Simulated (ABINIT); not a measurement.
The system is AlPt3.

```
Pt Al
1.0
     3.88993    0.00000    0.00000
     0.00000    3.88993    0.00000
     0.00000    0.00000    3.88993
Pt Al
3 1
Direct
  0.50000 0.00000 0.50000
  0.50000 0.50000 0.00000
  0.00000 0.50000 0.50000
  0.00000 0.00000 0.00000
```

The cell comes from a database or a generator and needn't be the stable form of this composition.

Base run:

* Program: ABINIT 10.8.3 (patched build)
* Functional: PBEsol
* Potentials or basis: JTH PAW PBE v2.0
* Cutoff: 517 eV
* k mesh: 7 × 7 × 7
* Occupations: fermi-dirac, width 0.05 eV
* Spin: no spin polarisation

Its results: band gap on the k mesh none (metal or under the smearing width); pressure -2.3 GPa.

Task: The run is repeated on the same cell with these changes: functional from PBEsol to AM05. What comes out?

Result: Band gap on the k mesh none (metal or under the smearing width); pressure -3.8 GPa.

Caveats: the PAW data sets were made with another functional, which shifts forces and pressure a little.

Wall-clock times with 4 atoms in the input: AM05 single point, 46 s; PBEsol single point, 48 s. They ran on one thread of Arm Neoverse V1. Launch command: `abinit run.abi > log 2>&1`. This isn't a like-for-like benchmark. The hosts were shared with other jobs, which can slow a run.
